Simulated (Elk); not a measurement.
Runs of Elk 11.2.3 (patched build) on Nb. It takes space group Im-3m (No. 229, cubic). Conventional cell: a = 3.328 Å, b = 3.328 Å, c = 3.328 Å, α = 90.00°, β = 90.00°, γ = 90.00°. Nb (site symmetry m-3m) is surrounded by 8 Nb at 2.88 Å. 

```csv
task,level,potentials or basis,spin,k mesh,band path,tasks,muffin-tin radii,gmaxvr,lmaxapw,rgkmax,gap on the mesh (eV),V0 of scaled cells (Å³/atom),B0 (GPa)
single point,PBEsol,APW+lo converged,off,11 × 11 × 11,-,"[0, 33, 43, 53]",Nb 2.55 bohr,20,10,10,none,-,-
single point,PBE,APW+lo with extra local orbitals,off,11 × 11 × 11,-,"[0, 33, 43, 53]",Nb 2.55 bohr,16,10,8,none,-,-
equation of state,PBEsol,APW+lo converged,off,11 × 11 × 11,-,-,Nb 2.55 bohr,20,10,10,-,(a),181
equation of state,PBE,APW+lo converged,off,11 × 11 × 11,-,-,Nb 2.55 bohr,20,10,10,-,18.21,171
```

Alike in all rows: cell as given; smearing fermi-dirac 0.05 eV.

Question: Estimate the missing entries.

Answer: (a) 17.59.

A k mesh can miss the band edges, and the runs leave out spin-orbit coupling on Nb.

A gap of «none» marks a metal or a gap under the smearing width.

Not every run made on this cell is shown here.

Wall times: PBE single point (2 runs), 15 to 60 s each on 4 threads; PBEsol single point (2 runs), 19 to 74 s each on 2 to 4 threads. They ran on various Arm Neoverse and Intel Xeon processors. Launch command of the longest: `OMP_NUM_THREADS=4 elk`. The times give a sense of scale, and aren't a controlled comparison. The hosts were shared with other jobs.
